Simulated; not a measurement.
How the functional moves the response of AlAs (F-43m) (PBEsol, LDA and r²SCAN)

```yaml
crystal:
  lattice:
    - [0.00000, 2.83733, 2.83733]
    - [2.83733, 0.00000, 2.83733]
    - [2.83733, 2.83733, 0.00000]
  atoms:
    - { symbol: Al, position: [0.00000, 0.00000, 0.00000] }
    - { symbol: As, position: [0.75000, 0.75000, 0.75000] }
```

This cell (22.84 Å³ an atom) was relaxed by PAW under PBEsol, and each functional gets its own cell relaxed so. Quantity: harmonic phonons by finite displacements (no LO-TO term; negative means unstable), on a 2×2×2 q mesh.

Runs: (1) PBEsol, all-electron LAPW, scalar-relativistic; k mesh 6×6×6, fixed occupations, basis error target 1 meV/atom. (2) LDA, all-electron LAPW, scalar-relativistic; k mesh 6×6×6, fixed occupations, basis error target 0.5 meV/atom. (3) r²SCAN, all-electron LAPW, scalar-relativistic; k mesh 8×8×8, fixed occupations, basis error target 1 meV/atom.

Under PBEsol: highest mode = 383 cm⁻¹, lowest at L = 69.2 cm⁻¹, lowest at X = 93.0 cm⁻¹, highest at Γ = 353 cm⁻¹.

**Question.** Which way does LDA move the volume, and by how much?

**Answer.** a = 5.629 Å, 22.30 Å³ an atom: 2.4 % smaller.

**Question.** What does LDA give for these quantities?

**Answer.** 

| quantity | PBEsol | LDA | change |
| --- | --- | --- | --- |
| highest mode | 383 cm⁻¹ | 389 cm⁻¹ | +2 % |
| lowest at L | 69.2 cm⁻¹ | 70.2 cm⁻¹ | +1 % |
| lowest at X | 93.0 cm⁻¹ | 94.7 cm⁻¹ | +2 % |
| highest at Γ | 353 cm⁻¹ | 359 cm⁻¹ | +2 % |

**Question.** Which way does r²SCAN move the volume, and by how much?

**Answer.** a = 5.678 Å, 22.88 Å³ an atom: 0.2 % larger.

**Question.** What does r²SCAN give for these quantities?

**Answer.** 

```json
{"quantity": "highest mode", "PBEsol": "383 cm⁻¹", "r²SCAN": "393 cm⁻¹", "change": "+3 %"}
{"quantity": "lowest at L", "PBEsol": "69.2 cm⁻¹", "r²SCAN": "78.7 cm⁻¹", "change": "+14 %"}
{"quantity": "lowest at X", "PBEsol": "93.0 cm⁻¹", "r²SCAN": "107 cm⁻¹", "change": "+15 %"}
{"quantity": "highest at Γ", "PBEsol": "353 cm⁻¹", "r²SCAN": "358 cm⁻¹", "change": "+1 %"}
```

Wall-clock times, where recorded: PBEsol phonon run, 3 min on one thread of Intel Xeon 6975P-C (Granite Rapids); LDA phonon run, 4.3 min on 2 threads of Arm Neoverse V1; r2SCAN phonon run, 8.9 min on 2 threads of Arm Neoverse V1. Launch command of the longest: `dft run input.yaml --threads 2 --pin off --max-ram 5120MiB --backend cpu --events-out ev --progress --plain --runs-dir out`. Each time covers all that its run computed. The hosts were shared with other jobs. The program was a development build.
